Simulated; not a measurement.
**MgO (P-6m2), a vibration from a frozen displacement**

Theory: DFT r2SCAN, scalar-relativistic, plane waves, PAW. Settings: plane waves to 500 eV, k-mesh 9×9×8 (Γ-centred), Gaussian smearing 0.05 eV. No spin polarisation. Energies are free energies at this smearing, counted from the undisturbed cell; pressure is positive in compression.

Zero of the scan (as given, not relaxed at this level; it stands at -5.2 GPa; this form isn't the usual structure):

```
Mg O
1.0
     2.93802    0.00000    0.00000
    -1.46901    2.54440    0.00000
     0.00000    0.00000    2.67968
Mg O
1 1
Direct
  0.00000 0.00000 0.00000
  0.33333 0.66667 0.50000
```

Every Mg atom is moved by x along the Cartesian unit vector (0.707, -0.707, 0.000); the cell and all other atoms stay fixed. The cell's volume is 20.03 Å³; the moved atoms weigh 24.305 u together and the others 15.999 u.

```
  x (Å)  ΔE (meV/cell) total force on the moved atoms along the move (eV/Å) pressure (GPa)
-0.2000          57.26                                                0.5286         -3.0372
-0.1000          15.50                                                0.2973         -4.6286
 0.0000           0.00                                                0.0000         -5.2146
 0.0500           4.41                                               -0.1805         -5.0522
 0.1500          43.56                                               -0.6220         -3.6563
```

Q: What frequency belongs to this motion?

A: The force constant is k = −dF/dx = 3.397 eV/Å², from the parabola through x = -0.1000, 0 and 0.0500. In every cell the moved atoms swing against the rest, so the mass is μ = m₁m₂/(m₁ + m₂) = 9.648 u, and ν̃ = 521.5 cm⁻¹ × √(|k|/μ) = 309 cm⁻¹, at this cell's pressure of -5.2 GPa. Steps this long are already anharmonic: the energies of the same points give k = 3.243 eV/Å², so the harmonic k is uncertain by that gap or more. To first order in x, and within 1 %, the force on every atom lies along the move and, within each of the two groups, in proportion to the atom's mass, so this is itself a mode at the zone centre of this cell, taken without macroscopic field (the transverse frequency in a polar insulator).

Q: How far does the harmonic law reach?

A: At x = -0.200 Å, kx²/2 = 67.94 meV against the computed 57.26 meV (-15.7 %): the well softens in this direction at large amplitude.

Time and hardware: 5 of the runs behind this (r2SCAN single point; inputs of 2 atoms) took 4.7 to 11 s of wall time each (median 11 s), on one thread (processor not recorded). Launch command: `dft run input.yaml --threads 1 --pin off --max-ram 1228MiB --backend cpu --events-out ev --progress --plain --runs-dir out`. The program was a development build.
